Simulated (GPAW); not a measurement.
Crystal: SnPt.

```
Pt Sn
1.0
     4.10140    0.00000    0.00000
    -2.05070    3.55192    0.00000
     0.00000    0.00000    5.44050
Pt Sn
2 2
Cartesian
  0.0000 0.0000 2.7203
  0.0000 0.0000 0.0000
  2.0507 1.1840 4.0804
  0.0000 2.3679 1.3601
```

Base run:

* Program: GPAW 26.7.0
* Functional: PBEsol
* Potentials or basis: PAW data sets generated in the run's folder for this functional
* Cutoff: 600 eV
* Basis: pw
* k mesh: 5 × 5 × 4
* Occupations: fermi-dirac, width 0.05 eV
* Spin: no spin polarisation

Its results: pressure 1.5 GPa.

**Question.** The run is repeated on the same cell with these changes: functional from PBEsol to LDA; potentials or basis from PAW data sets generated in the run's folder for this functional to the program's PAW data sets (release 1.2.1) made for this functional. What comes out?

**Answer.** Pressure -2.1 GPa.

Wall times with 4 atoms in the input: LDA band structure, 3.1 min; PBEsol band structure, 3.2 min. They ran on one thread of Arm Neoverse V2. The times give a sense of scale, and aren't a controlled comparison. The hosts were shared with other jobs.
